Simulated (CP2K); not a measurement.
# BLYP-D3(BJ)/DZVP-MOLOPT-SR-GTH (core potential) run of C2H2Cl2 (cis-1,2-Dichloroethene)

What is the vertical ionisation energy of C2H2Cl2 (cis-1,2-Dichloroethene) at BLYP-D3(BJ)/DZVP-MOLOPT-SR-GTH (core potential)? 

The results are computed with CP2K 2026.2.

**What was measured.**

NIST CCCBDB quotes, for the gas: dipole moment 1.9 D.

The results are compared with them further down.

### 1 Starting point

C2H2Cl2: 6 atoms, total charge 0, spin state singlet. As SMILES, `Cl/C=C\Cl`. Geometry: relaxed at PBE0-D4/def2-TZVP.

Bond lengths: Cl1–C2 1.705 Å, C2–C3 1.324 Å, C3–Cl4 1.705 Å, C2–H5 1.082 Å, C3–H6 1.082 Å. Angles: Cl1–C2–C3 124.9°, C2–C3–Cl4 124.9°, Cl1–C2–H5 114.8°, C3–C2–H5 120.4°, C2–C3–H6 120.4°, Cl4–C3–H6 114.8°.

### 2 A single-point energy at BLYP-D3(BJ)/DZVP-MOLOPT-SR-GTH (core potential)

File qs.inp:

```
&GLOBAL
    PROJECT qs
    RUN_TYPE ENERGY
    PRINT_LEVEL MEDIUM
&END GLOBAL

&FORCE_EVAL
    METHOD QUICKSTEP
    &DFT
        BASIS_SET_FILE_NAME BASIS_MOLOPT
        POTENTIAL_FILE_NAME GTH_POTENTIALS
        ! Quickstep
        &QS
            METHOD GPW
            EPS_DEFAULT 1.0E-10
        &END QS
        &MGRID
            CUTOFF 400
            REL_CUTOFF 50
            NGRIDS 4
        &END MGRID
        &POISSON
            PERIODIC NONE
            POISSON_SOLVER MULTIPOLE
        &END POISSON
        ! self-consistent field
        &SCF
            SCF_GUESS ATOMIC
            EPS_SCF 1.0E-06
            MAX_SCF 50
            &OT
                MINIMIZER DIIS
                PRECONDITIONER FULL_ALL
            &END OT
            &OUTER_SCF
                EPS_SCF 1.0E-06
                MAX_SCF 5
            &END OUTER_SCF
        &END SCF
        ! exchange and correlation
        &XC
            &XC_FUNCTIONAL BLYP
            &END XC_FUNCTIONAL
            &VDW_POTENTIAL
                POTENTIAL_TYPE PAIR_POTENTIAL
                &PAIR_POTENTIAL
                    TYPE DFTD3(BJ)
                    PARAMETER_FILE_NAME dftd3.dat
                    REFERENCE_FUNCTIONAL BLYP
                    R_CUTOFF 15
                &END PAIR_POTENTIAL
            &END VDW_POTENTIAL
        &END XC
        &PRINT
            &MOMENTS
                PERIODIC F
                REFERENCE COM
                MAX_MOMENT 1
            &END MOMENTS
            &MO_CUBES
                NLUMO 5
                NHOMO -1
                WRITE_CUBE F
            &END MO_CUBES
            &HIRSHFELD OFF
            &END HIRSHFELD
        &END PRINT
    &END DFT
    ! atoms, cell and kinds
    &SUBSYS
        ! vacuum box
        &CELL
            ABC 10.6 10.4 7.8
            PERIODIC NONE
        &END CELL
        &COORD
            Cl     0.715370    -1.874620    -0.448160
            C      0.641760    -0.223420    -0.028920
            C     -0.475600     0.475660     0.100770
            Cl    -2.046720    -0.146510    -0.127570
            H      1.602850     0.246110     0.133560
            H     -0.437660     1.522780     0.370320
        &END COORD
        &TOPOLOGY
            &CENTER_COORDINATES
            &END CENTER_COORDINATES
        &END TOPOLOGY
        &KIND Cl
            BASIS_SET DZVP-MOLOPT-SR-GTH-q7
            POTENTIAL GTH-BLYP-q7
        &END KIND
        &KIND C
            BASIS_SET DZVP-MOLOPT-SR-GTH-q4
            POTENTIAL GTH-BLYP-q4
        &END KIND
        &KIND H
            BASIS_SET DZVP-MOLOPT-SR-GTH-q1
            POTENTIAL GTH-BLYP-q1
        &END KIND
    &END SUBSYS
&END FORCE_EVAL
```

Launch:

```bash
$ OMP_NUM_THREADS=1 cp2k.psmp qs.inp > qs.out
```

Standard output:

```text
CP2K| version string:                                       CP2K version 2026.2
 CP2K| Input file name                                                    qs.inp

 GLOBAL| Basis set file name                                        BASIS_MOLOPT
 GLOBAL| Potential file name                                      GTH_POTENTIALS
 GLOBAL| Coordinate file name                                      __STD_INPUT__
 GLOBAL| Method name                                                        CP2K
 GLOBAL| Project name                                                         qs
 GLOBAL| Run type                                                         ENERGY
 GLOBAL| FFT library                                                       FFTW3
 GLOBAL| Diagonalization library                                       ScaLAPACK
 GLOBAL| Global print level                                               MEDIUM
 GLOBAL| Total number of message passing processes                             1
 GLOBAL| Number of threads for this process                                    1
 GLOBAL| CPU model name                                                  UNKNOWN

 CELL| Volume [angstrom^3]:                                           859.872000
 CELL| Vector a [angstrom]:      10.600     0.000     0.000   |a| =    10.600000
 CELL| Vector b [angstrom]:       0.000    10.400     0.000   |b| =    10.400000
 CELL| Vector c [angstrom]:       0.000     0.000     7.800   |c| =     7.800000
 CELL| Angle (b,c), alpha [degree]:                                    90.000000
 CELL| Angle (a,c), beta  [degree]:                                    90.000000
 CELL| Angle (a,b), gamma [degree]:                                    90.000000
 CELL| Numerically orthorhombic:                                             YES
 CELL| Periodicity                                                          NONE

 GENERATE|  Preliminary Number of Bonds generated:                             0
 GENERATE|  Achieved consistency in connectivity generation.

 PW_GRID| Information for grid number                                          1
 PW_GRID| Cutoff [a.u.]                                                     28.3
 PW_GRID| spherical cutoff:                                                   NO
 PW_GRID|   Bounds   1              0      49                Points:          50
 PW_GRID|   Bounds   2              0      49                Points:          50
 PW_GRID|   Bounds   3              0      49                Points:          50
 PW_GRID| Volume element (a.u.^3)  0.4642E-01     Volume (a.u.^3)      5802.7040
 PW_GRID| Grid span                                                    HALFSPACE

 DFT| Spin restricted Kohn-Sham (RKS) calculation                            RKS
 DFT| Multiplicity                                                             1
 DFT| Number of spin states                                                    1
 DFT| Charge                                                                   0
 DFT| Self-interaction correction (SIC)                                       NO
 DFT| Cutoffs: density                                              1.000000E-10
 DFT|          gradient                                             1.000000E-10
 DFT|          tau                                                  1.000000E-10
 DFT|          cutoff_smoothing_range                               0.000000E+00
 DFT| XC density smoothing                                                  NONE
 DFT| XC derivatives                                                          PW

 FUNCTIONAL| BECKE88:
 FUNCTIONAL| LYP:

 vdW POTENTIAL|                                                   Pair Potential
 vdW POTENTIAL|          DFT-D3 (Version 3.1)
 vdW POTENTIAL|          Potential Form: S. Grimme et al, JCP 132: 154104 (2010)
 vdW POTENTIAL|          BJ Damping: S. Grimme et al, JCC 32: 1456 (2011)
 vdW POTENTIAL|          Cutoff Radius [Bohr]:                             28.35
 vdW POTENTIAL|          s6 Scaling Factor:                               1.0000
 vdW POTENTIAL|          a1 Damping Factor:                               0.4298
 vdW POTENTIAL|          s8 Scaling Factor:                               2.6996
 vdW POTENTIAL|          a2 Damping Factor:                               4.2359
 vdW POTENTIAL|          Cutoff for CN calculation:                   0.1000E-05

 QS| Method:                                                                 GPW
 QS| Density plane wave grid type                        NON-SPHERICAL FULLSPACE
 QS| Number of grid levels:                                                    4
 QS| Density cutoff [a.u.]:                                                200.0
 QS| Multi grid cutoff [a.u.]: 1) grid level                               200.0
 QS|                           2) grid level                                66.7
 QS|                           3) grid level                                22.2
 QS|                           4) grid level                                 7.4
 QS| Grid level progression factor:                                          3.0
 QS| Relative density cutoff [a.u.]:                                        25.0
 QS| Interaction thresholds: eps_pgf_orb:                                1.0E-05
 QS|                         eps_filter_matrix:                          0.0E+00
 QS|                         eps_core_charge:                            1.0E-12
 QS|                         eps_rho_gspace:                             1.0E-10
 QS|                         eps_rho_rspace:                             1.0E-10
 QS|                         eps_gvg_rspace:                             1.0E-05
[... 154 lines left out ...]
  Step     Update method      Time    Convergence         Total energy    Change
[... 1 line left out ...]
  Decoupling Energy:                                               0.0016055083
[... 1 line left out ...]
  Decoupling Energy:                                               0.0017149158
[... 1 line left out ...]
  Decoupling Energy:                                               0.0008192611
[... 1 line left out ...]
  Decoupling Energy:                                               0.0000207474
[... 1 line left out ...]
  Decoupling Energy:                                               0.0002312406
[... 1 line left out ...]
  Decoupling Energy:                                              -0.0000028610
[... 1 line left out ...]
  Decoupling Energy:                                               0.0000104149
[... 1 line left out ...]
  Decoupling Energy:                                               0.0000050011
[... 1 line left out ...]
  Decoupling Energy:                                               0.0000092665
[... 1 line left out ...]
  Decoupling Energy:                                               0.0000060861
[... 1 line left out ...]
  Decoupling Energy:                                               0.0000062520
    11 OT DIIS     0.15E+00    0.7     0.00043443       -42.3688835862 -4.89E-05
  Decoupling Energy:                                               0.0000062525
    12 OT DIIS     0.15E+00    0.7     0.00026664       -42.3688906854 -7.10E-06
  Decoupling Energy:                                               0.0000062504
    13 OT DIIS     0.15E+00    0.7     0.00015156       -42.3688926679 -1.98E-06
  Decoupling Energy:                                               0.0000061444
    14 OT DIIS     0.15E+00    0.7     0.00011441       -42.3688931209 -4.53E-07
  Decoupling Energy:                                               0.0000062580
    15 OT DIIS     0.15E+00    0.7     0.00005738       -42.3688933302 -2.09E-07
  Decoupling Energy:                                               0.0000061844
    16 OT DIIS     0.15E+00    0.7     0.00003478       -42.3688933907 -6.05E-08
  Decoupling Energy:                                               0.0000062261
    17 OT DIIS     0.15E+00    0.7     0.00002272       -42.3688934084 -1.77E-08
  Decoupling Energy:                                               0.0000062121
    18 OT DIIS     0.15E+00    0.7     0.00001260       -42.3688934158 -7.36E-09
  Decoupling Energy:                                               0.0000062133
    19 OT DIIS     0.15E+00    0.7     0.00000471       -42.3688934187 -2.88E-09
  Decoupling Energy:                                               0.0000062153
    20 OT DIIS     0.15E+00    0.7     0.00000317       -42.3688934193 -6.01E-10
  Decoupling Energy:                                               0.0000062138
    21 OT DIIS     0.15E+00    0.7     0.00000203       -42.3688934194 -1.99E-10
  Decoupling Energy:                                               0.0000062142
    22 OT DIIS     0.15E+00    0.7     0.00000096       -42.3688934196 -1.00E-10

  *** SCF run converged in    22 steps ***

  Electronic density on regular grids:        -24.0000000000        0.0000000000
  Core density on regular grids:               23.9999999980       -0.0000000020
  Total charge density on r-space grids:       -0.0000000020
  Total charge density g-space grids:          -0.0000000020

  Overlap energy of the core charge distribution:               0.00000183772226
  Self energy of the core charge distribution:                -96.95046162794534
  Core Hamiltonian energy:                                     24.91763962594160
  Hartree energy:                                              39.55397390120451
  Exchange-correlation energy:                                 -9.87817214550787
  Dispersion energy:                                           -0.01187501096525

  Total energy:                                               -42.36889341955008

  outer SCF iter =    1 RMS gradient =   0.96E-06 energy =        -42.3688934196
  outer SCF loop converged in   1 iterations or   22 steps

 !-----------------------------------------------------------------------------!
                     Mulliken Population Analysis

 #  Atom  Element  Kind  Atomic population                           Net charge
       1     Cl       1          7.006132                             -0.006132
       2     C        2          4.058192                             -0.058192
       3     C        2          4.058021                             -0.058021
       4     Cl       1          7.005708                             -0.005708
       5     H        3          0.936013                              0.063987
       6     H        3          0.935934                              0.064066
 # Total charge                             24.000000                  0.000000

 !-----------------------------------------------------------------------------!

 ELECTRIC/MAGNETIC MOMENTS
  Reference Point [Bohr]              9.57665906      8.85604613      7.07232136
  Charges
    Electronic=    -24.00000000    Core=    24.00000000    Total=     0.00000000
  Dipoles are based on the traditional operator.
  Dipole moment [Debye]
    X=  0.7979012E+00 Y=  0.1219359E+01 Z=  0.3527408E+00  Total=      1.4993026

  Eigenvalues of the occupied subspace spin            1
 ---------------------------------------------
      -0.82250122     -0.78325405     -0.66372441     -0.51600526
      -0.45704009     -0.41801696     -0.36276817     -0.34550467
      -0.29701473     -0.27549752     -0.26469823     -0.21434648
 Fermi Energy [eV] :   -5.832664

  Using OT eigensolver for additional unoccupied orbitals spin            1
  Lowest Eigenvalues of the unoccupied subspace spin            1
 -----------------------------------------------------
 OT| Eigensolver reached convergence in 113 iterations
      -0.03736952     -0.00232020      0.04162190      0.11694162
       0.21426981

 HOMO - LUMO gap [eV] :    4.815788

 ENERGY| Total FORCE_EVAL ( QS ) energy [hartree]            -42.368893419550083

 MEMORY| Estimated peak process memory [MiB]                                 705

 -------------------------------------------------------------------------------
 ----                             MULTIGRID INFO                            ----
 -------------------------------------------------------------------------------
 count for grid        1:           6969          cutoff [a.u.]          200.00
 count for grid        2:           5069          cutoff [a.u.]           66.67
 count for grid        3:           2365          cutoff [a.u.]           22.22
 count for grid        4:            658          cutoff [a.u.]            7.41
 total gridlevel count  :          15061

 -------------------------------------------------------------------------------
 -                                                                             -
 -                                T I M I N G                                  -
 -                                                                             -
 -------------------------------------------------------------------------------
 SUBROUTINE                       CALLS  ASD         SELF TIME        TOTAL TIME
                                MAXIMUM       AVERAGE  MAXIMUM  AVERAGE  MAXIMUM
 CP2K                                 1  1.0    0.082    0.082   17.610   17.610
 qs_energies                          1  2.0    0.000    0.000   17.119   17.119
 scf_env_do_scf                       1  3.0    0.000    0.000   16.360   16.360
 scf_env_do_scf_inner_loop           22  4.0    0.002    0.002   15.660   15.660
 qs_ks_update_qs_env                 23  5.0    0.000    0.000   13.434   13.434
 rebuild_ks_matrix                   22  6.0    0.000    0.000   13.433   13.433
 qs_ks_build_kohn_sham_matrix        22  7.0    0.002    0.002   13.433   13.433
 fft_wrap_pw1pw2                    380 10.3    0.006    0.006   11.194   11.194
 fft_wrap_pw1pw2_200                245 11.8    0.075    0.075   10.741   10.741
 qs_vxc_create                       22  8.0    0.000    0.000    9.799    9.799
 xc_vxc_pw_create                    22  9.0    0.158    0.158    9.799    9.799
 fft3d_s                            381 12.3    7.040    7.040    7.046    7.046
 xc_pw_derive                       132 11.0    0.001    0.001    6.418    6.418
 xc_rho_set_and_dset_create          22 10.0    0.625    0.625    4.851    4.851
 xc_pw_divergence                    22 10.0    0.001    0.001    4.738    4.738
 -------------------------------------------------------------------------------

 -------------------------------------------------------------------------------
```

It took 18 s on 1 thread of Arm Neoverse V1, shared host; peak memory 0.69 GiB.

[end of part 1 of 2]
